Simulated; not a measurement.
A crystal relaxed with r2SCAN has space group I-4 (No. 82) and a = 6.202 Å, c = 12.491 Å.

```
atom  site       x       y       z
  Zn    2a  0.0000  0.0000  0.0000
  In    2b  0.5000  0.5000  0.0000
  In    2d  0.5000  0.0000  0.2500
  Xx    8g  0.7834  0.2621  0.1309
```

r2SCAN gives a direct gap of 1.36 eV at Γ. The HSE06 gap is direct at Γ: 1.69 eV. With PBE the gap is 0.94 eV and direct, at Γ. Meshes: r2SCAN 6×6×6, HSE06 4×4×4, PBE 6×6×6.

Task: Which element is Xx?
A. Te
B. Se
C. O
D. S

Result: A. Xx is Te: a 7-atom cell of ZnIn2Te4 (I-4) from a materials database. Zn has 4 Te at 2.67 Å; In has 4 Te at 2.82 Å; Te has 1 Zn at 2.67 Å and 2 In at 2.82 Å.

(Simulation; spin polarisation is off.)

No spin-orbit coupling is included; it can move band edges with weight on the heavy atoms by tenths of an eV.

Cost: 7 timed runs behind this (inputs of 7 atoms) took 21 s to 2.7 min of wall time each (median 93 s), on 2 threads of AMD EPYC 7R13 (Zen 3), plus one NVIDIA H100 GPU for 2 of the runs. The hosts were shared with other jobs. The program was a development build.
